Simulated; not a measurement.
NaYbSe2:

```xyz
4
Lattice="2.0284 1.1711 6.9240 -2.0284 1.1711 6.9240 0.0000 -2.3422 6.9240" Properties=species:S:1:pos:R:3 pbc="T T T"
Yb    0.0000    0.0000   10.3860
Se    0.0000    0.0000   15.7373
Se    0.0000    0.0000    5.0347
Na    0.0000    0.0000    0.0000
```

| Item | Value |
| --- | --- |
| Program | unnamed code |
| Task | relaxation of cell and atoms |
| Functional | RPBE |
| Dispersion | D3(BJ) |
| Potentials or basis | built-in PAW |
| Cutoff | 420 eV (not typed: the program's choice for these potentials) |
| k mesh | 8 × 8 × 8 |
| Occupations | fermi-dirac, width 0.05 eV |
| Spin | collinear spin, ferromagnetic start |
| Starting moments | [1.0, 0.0, 0.0, 0.0] μB |

At the start: volume 24.67 Å³/atom.

Q: How do energy, volume and symmetry change on relaxing?

A: It ends after 8 steps and the volume is 19.09 Å³/atom (-22.6 %); space group R-3m (No. 166, to 0.05 Å); moment 0.51 μB per cell.

The path:
| step | energy change (eV) | largest force (eV/Å) | volume (Å³) |
| --- | --- | --- | --- |
| 1 | 0.0000 | 0.0765 | 98.69 |
| 2 | -0.7002 | 0.7843 | 85.06 |
| 3 | -0.9270 | 0.5505 | 76.08 |
| 4 | -0.9529 | 0.1214 | 76.33 |
| 5 | -0.9542 | 0.0051 | 76.48 |
| 6 | -0.9543 | 0.0024 | 76.39 |
| 7 | -0.9544 | 0.0035 | 76.38 |
| 8 | -0.9527 | 0.0038 | 76.38 |

Final structure:
```
Yb Se Na
1.0
     1.87137    1.08043    6.29568
    -1.87137    1.08043    6.29568
     0.00000   -2.16087    6.29568
Yb Se Na
1 2 1
Direct
  0.50000 0.50000 0.50000
  0.74974 0.74974 0.74974
  0.25026 0.25026 0.25026
  0.00000 0.00000 0.00000
```

Caveat: the electronic state changed during the relaxation; the volume moved by over 15 %; the plane-wave basis is chosen anew once the cell has moved, so the energies of steps on either side of that aren't comparable; the volume moved by -23 % from the deposited cell, more than functionals usually miss; without U or exact exchange the f levels are misplaced, which can shift volumes; pairwise dispersion overbinds metals, which lowers pressure and volume; the PAW data sets come from PBE, with cores solved anew for the run's functional, which leaves a small shift of forces and pressure.

The RPBE+D3(BJ) cell relaxation behind this (4 atoms in its input) took 88 s on 2 threads of Intel Xeon 6975P-C (Granite Rapids), with a peak memory of 0.73 GiB. Launch command: `dft run input.yaml --threads 2 --pin off --max-ram 5632MiB --backend cpu --events-out ev --progress --plain --runs-dir out`. The host was shared, and the program was a development build.
